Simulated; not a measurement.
TiPt: frozen-core PAW against all-electron methods

```xyz
2
Lattice="3.1920 0.0000 0.0000 0.0000 3.1920 0.0000 0.0000 0.0000 3.1920" Properties=species:S:1:pos:R:3 pbc="T T T"
Ti    1.5960    1.5960    1.5960
Pt    0.0000    0.0000    0.0000
```

Atoms are numbered in the order listed.

The conventional cell has a = 3.192 Å, b = 3.192 Å, c = 3.192 Å, α = 90.00°, β = 90.00°, γ = 90.00°. Around Ti (atom 1) lie 8 Pt at 2.76 Å. Pt (atom 2) is surrounded by 8 Ti at 2.76 Å.

The geometry is COD entry 1523470, unchecked; take it as a test cell.

Spin–orbit coupling is left out, though it moves levels of the heavy atoms by tenths of an eV or more.

All numbers are computed: DFT, PBEsol, PAW with the program's default frozen-core files, scalar-relativistic; DFT, PBEsol, all-electron LAPW, scalar-relativistic.

For PAW: a Γ-centred 10×10×10 k mesh, Fermi–Dirac smearing of 0.05 eV, cutoff 420 eV, no spin polarisation; the PAW files were made with PBE, and the program remakes their frozen cores for this functional. LAPW targets a basis error of 0.5 meV/atom. The runs share mesh, smearing and spin set-up. Plane-wave (PAW) pressures include the program's estimate of the Pulay term.

Stress and pressure are positive in compression.

Levels count from the Fermi level.

PAW results:

| quantity | PAW |
| --- | --- |
| pressure (GPa) | -8.77 |
| highest filled level at X (eV) | -0.693 |
| lowest empty level at X (eV) | 0.173 |
| highest filled level at R (eV) | -1.375 |
| lowest empty level at R (eV) | 2.191 |

(1) What does LAPW (all electrons) give for the same quantities?

## Answers

(1) 
```json
{"quantity": "pressure (GPa)", "LAPW": "-8.78"}
{"quantity": "highest filled level at X (eV)", "LAPW": "-0.693"}
{"quantity": "lowest empty level at X (eV)", "LAPW": "0.172"}
{"quantity": "highest filled level at R (eV)", "LAPW": "-1.373"}
{"quantity": "lowest empty level at R (eV)", "LAPW": "2.191"}
```

Run times: of two timed runs behind this (inputs of 2 atoms), the shorter took 13 s of wall time and the longer 34 s, on one thread of Arm Neoverse V2. Launch command: `dft run input.yaml --threads 1 --pin off --max-ram 3072MiB --backend cpu --events-out ev --progress --plain --runs-dir out`. The hosts were shared, so the times are rough. The program was a development build.
